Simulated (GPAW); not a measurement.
Input of a GPAW 26.7.0 run:

run.py

```python
from ase.calculators.mixing import SumCalculator
from ase.eos import EquationOfState
from ase.io import Trajectory
from ase.spacegroup import crystal
from ase.units import GPa
from dftd3.ase import DFTD3
from gpaw import GPAW, PW

# Pr 4a
# O 8c
atoms = crystal(['Pr', 'O'],
                basis=[[0.0, 0.0, 0.0],
                       [0.25, 0.25, 0.75]],
                spacegroup=225, setting=1,  # Fm-3m
                cellpar=[5.381, 5.381, 5.381, 90.0, 90.0, 90.0],
                primitive_cell=True)
atoms.set_initial_magnetic_moments([2.0, 0.0, 0.0])

traj = Trajectory('eos.traj', 'w')
volumes, energies = [], []
for x in [0.94, 0.96, 0.98, 1.0, 1.02, 1.04, 1.06]:
    a = atoms.copy()
    a.set_cell(atoms.cell * x**(1 / 3), scale_atoms=True)
    calc = GPAW(mode=PW(800),
                xc='PBE',
                kpts={'size': (6, 6, 6), 'gamma': True},
                occupations={'name': 'fermi-dirac', 'width': 0.05},
                nbands=27,
                convergence={'density': 1e-05, 'energy': 1e-05},
                maxiter=150,
                txt=f'eos-{x:.2f}.txt')
    a.calc = SumCalculator([calc, DFTD3(method='pbe', damping='d3zero')])
    energies.append(a.get_potential_energy())
    volumes.append(a.get_volume())
    p = -a.get_stress()[:3].mean() / GPa
    calc.write(f'eos-{x:.2f}.gpw')
    traj.write(a)
    print(f'{x:.2f} {volumes[-1]:10.4f} A^3 {energies[-1]:14.6f} eV {p:9.3f} GPa', flush=True)

v0, e0, B = EquationOfState(volumes, energies, eos='birchmurnaghan').fit()
print(f'V0 = {v0:.4f} A^3, E0 = {e0:.6f} eV, B0 = {B / GPa:.2f} GPa')
```

Potentials or basis: GPAW PAW data sets (gpaw-data 1.2.1), pw.

Run with:

```sh
$ OMP_NUM_THREADS=1 python run.py
```

(1) Estimate the equilibrium volume.

(2) What does it give for the bulk modulus?

## Answers

(1) 13.20 Å³/atom.

(2) 171 GPa.

Caveat: one-centre terms of the f shell are cut off; the magnetic or orbital state may not be the lowest; without U or exact exchange the f levels are misplaced, which can close gaps and shift moments and volumes.

The PBE+D3 equation of state behind this (3 atoms in its input) took 5.7 min of wall time on one thread of Intel Xeon Platinum 8488C (Sapphire Rapids). The host was shared with other jobs.
